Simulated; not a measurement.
ZrCu under compression and expansion

```yaml
crystal:
  lattice:
    - [3.25266, 0.00000, 0.00000]
    - [0.00000, 3.25266, 0.00000]
    - [0.00000, 0.00000, 3.25266]
  atoms:
    - { symbol: Zr, position: [0.50000, 0.50000, 0.50000] }
    - { symbol: Cu, position: [0.00000, 0.00000, 0.00000] }
```

Conventional cell: a = 3.253 Å, b = 3.253 Å, c = 3.253 Å, α = 90.00°, β = 90.00°, γ = 90.00°. Zr (atom 1) has 8 Cu at 2.82 Å as nearest neighbours. Cu (atom 2) has 8 Zr at 2.82 Å as nearest neighbours.

The cell is the one relaxed in the Materials Project (mp-2210), not relaxed further here; entries there can be hypothetical.

Spin polarisation is left out, and whether a magnetic state lies lower isn't shown here.

Levels of theory: DFT, LDA, all-electron LAPW, scalar-relativistic; DFT, LDA, PAW with the program's default frozen-core files, scalar-relativistic.

For LAPW: a Γ-centred 13×13×13 k mesh, Fermi–Dirac smearing of 0.08 eV, basis error target 0.5 meV/atom, no spin polarisation. PAW takes a cutoff of 420 eV at this cell (files made with PBE, cores remade for this functional). The runs share mesh, smearing and spin set-up. Plane-wave (PAW) pressures include the program's estimate of the Pulay term.

The cell above is scaled evenly, with fractional coordinates and shape held.

```json
{"V/V(cell)": "0.9600", "V (Å³/atom)": "16.518", "P, LAPW (GPa)": "-1.98", "P, PAW (GPa)": "-1.99"}
{"V/V(cell)": "0.9800", "V (Å³/atom)": "16.862", "P, LAPW (GPa)": "-4.59", "P, PAW (GPa)": "-4.60"}
{"V/V(cell)": "1.0000", "V (Å³/atom)": "17.206", "P, LAPW (GPa)": "-6.93", "P, PAW (GPa)": "-6.93"}
{"V/V(cell)": "1.0200", "V (Å³/atom)": "17.550", "P, LAPW (GPa)": "?", "P, PAW (GPa)": "?"}
{"V/V(cell)": "1.0400", "V (Å³/atom)": "17.895", "P, LAPW (GPa)": "-10.90", "P, PAW (GPa)": "-10.90"}
```

Q: Fill in the row V/V(cell) = 1.0200.

A: P, LAPW (GPa) = -9.03, P, PAW (GPa) = -9.03.

Cost: 10 timed runs behind this (inputs of 2 atoms) took 4.9 to 39 s of wall time each (median 22 s), on one thread (processor not recorded). The program was a development build.
